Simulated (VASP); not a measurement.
A run of VASP 6.6.1 is set up as follows.

The input INCAR:

```
  PREC = Accurate
  ENCUT = 520
  EDIFF = 1E-6
  ISMEAR = 0
  SIGMA = 0.014
  LREAL = F
  LASPH = T
  NELM = 80
  ALGO = Normal
  ISIF = 2
  LWAVE = F
  LCHARG = T
  GGA = PE
  LELF = T
  LVHAR = T
```

Contents of KPOINTS:

```
regular mesh
0
Gamma
  8 8 8
```

POSCAR

```
LuAs
1.0
    0.0000000000      2.8381907470      2.8381907470
    2.8381907470      0.0000000000      2.8381907470
    2.8381907470      2.8381907470      0.0000000000
Lu As
1 1
Direct
    0.5000000000      0.5000000000      0.5000000000
    0.0000000000      0.0000000000      0.0000000000
```

Potentials or basis: VASP PAW PBE potentials, release 64 (Lu, As).

The run is started by

```console
$ cat potpaw_PBE.64/Lu/POTCAR potpaw_PBE.64/As/POTCAR > POTCAR
$ mpirun -np 1 vasp_std > vasp.out
```

Task: Predict the band gap on the k mesh.

Result: None (metal or under the smearing width).

Task: What does it give for the pressure?

Result: 1.3 GPa.

The run has no spin-orbit coupling, so splittings on Lu are missing.

The PBE single point behind this (2 atoms in its input) took 14 s (wall time) on one MPI rank of Intel Xeon 6975P-C (Granite Rapids). The host was shared, so the time is rough.
